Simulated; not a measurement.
A vibration from a frozen displacement in TiB

Computed with an electronic-structure code, DFT PBEsol, scalar-relativistic, plane waves, PAW. The runs took a 420 eV cutoff, a Γ-centred 20×20×20 mesh and Gaussian smearing (0.15 eV). No spin polarisation. Energies are free energies at this smearing, counted from the undisturbed cell; pressure is positive in compression.

The starting cell (as given, not relaxed at this level; it stands at 112.4 GPa, and it needn't be the usual structure):

```
Ti B
1.0
     0.00000    2.10100    2.10100
     2.10100    0.00000    2.10100
     2.10100    2.10100    0.00000
Ti B
1 1
Direct
  0.75000 0.75000 0.75000
  0.00000 0.00000 0.00000
```

Every Ti atom is moved by x along the Cartesian unit vector (0.577, -0.577, -0.577); the cell and all other atoms stay fixed. The cell's volume is 18.55 Å³; the moved atoms weigh 47.867 u together and the others 10.810 u.

```csv
x (Å),ΔE (meV/cell),total force on the moved atoms along the move (eV/Å),pressure (GPa)
-0.2000,297.10,2.3386,113.6542
-0.1500,185.50,2.0928,113.2158
-0.1000,91.09,1.6480,112.8272
-0.0500,24.87,0.9549,112.5206
0.0000,0.00,0.0000,112.4070
0.0500,28.65,-1.1837,112.5353
0.1000,122.06,-2.5882,112.9508
0.1500,291.10,-4.2134,113.6282
0.1750,407.66,-5.1225,114.0525
0.2000,547.79,-6.0992,114.5309
```

Q: What frequency belongs to this motion?

A: The force constant is k = −dF/dx = 21.386 eV/Å², from the parabola through x = -0.0500, 0 and 0.0500. In every cell the moved atoms swing against the rest, so the mass is μ = m₁m₂/(m₁ + m₂) = 8.818 u, and ν̃ = 521.5 cm⁻¹ × √(|k|/μ) = 812 cm⁻¹, at this cell's pressure of 112.4 GPa. To first order in x, and within 1 %, the force on every atom lies along the move and, within each of the two groups, in proportion to the atom's mass, so this is itself a mode at the zone centre of this cell.

Q: How far does the harmonic law reach?

A: At x = -0.200 Å, kx²/2 = 427.71 meV against the computed 297.10 meV (-30.5 %): the well softens in this direction at large amplitude.

In a metal these slopes depend on the k mesh and the smearing.

Run times: 10 of the runs behind this (PBEsol single point; inputs of 2 atoms) took 6.8 to 21 s of wall time each (median 15 s), on one thread of Arm Neoverse V2. Launch command: `dft run input.yaml --threads 1 --pin off --max-ram 2560MiB --backend cpu --events-out ev --progress --plain --runs-dir out`. The hosts were shared with other jobs. The program was a development build.
